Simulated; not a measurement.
# Relaxing thulium (hcp)

Theory: DFT, r2SCAN, plane waves (500 eV) with PAW, scalar-relativistic. The PAW files were generated under PBE, with cores re-solved for the functional.

k-point mesh 10×10×6, Fermi-Dirac smearing 0.05 eV, starting moments 2.00 ×2 μB. Cell and atoms relax.

Starting structure:

```yaml
crystal:
  lattice:
    - [3.537497893, 0.0, 0.0]
    - [-1.7687489465, 3.0635630412, 0.0]
    - [0.0, 0.0, 5.5546]
  atoms:
    - { symbol: Tm, position: [0.3333333333, 0.6666666667, 0.25], spin: 2.0 }
    - { symbol: Tm, position: [0.6666666667, 0.3333333333, 0.75], spin: 2.0 }
hamiltonian:
  xc: r2scan
  pseudopotentials:
    kind: paw
    paw:
      Tm: "pseudopotentials/Tm.paw"
basis:
  ecutwfc: 500
  fft_grid_basis: typed
kpoints:
  mp_grid: { grid: [10, 10, 6], shift: [0, 0, 0] }
magnetization:
  spin_polarized: true
scf:
  occupations: { method: fermi_dirac, width: 0.05 }
relax:
  max_steps: 60
  f_tol: 0.01
  cell: {}
```

What cell does the relaxation end in?

P6_3/mmc (spin ignored) with a = 3.608 Å, c = 5.842 Å (c/a = 1.619); 32.94 Å³ per atom against 30.10 at the start (9.4 %).

How much energy does the relaxation gain?

25.7 meV per atom.

Which magnetic state does it end in?

ferromagnetic, net 1.11 μB per atom; moments 1.32 ×2 μB.

Real thulium is trivalent; semilocal functionals lean to a larger, divalent-like cell.

With an open f shell the SCF can settle in more than one state.

The r2SCAN relaxation behind this (2 atoms in its input) took 2.9 min (wall time) on 4 threads (processor not recorded). The program was a development build.
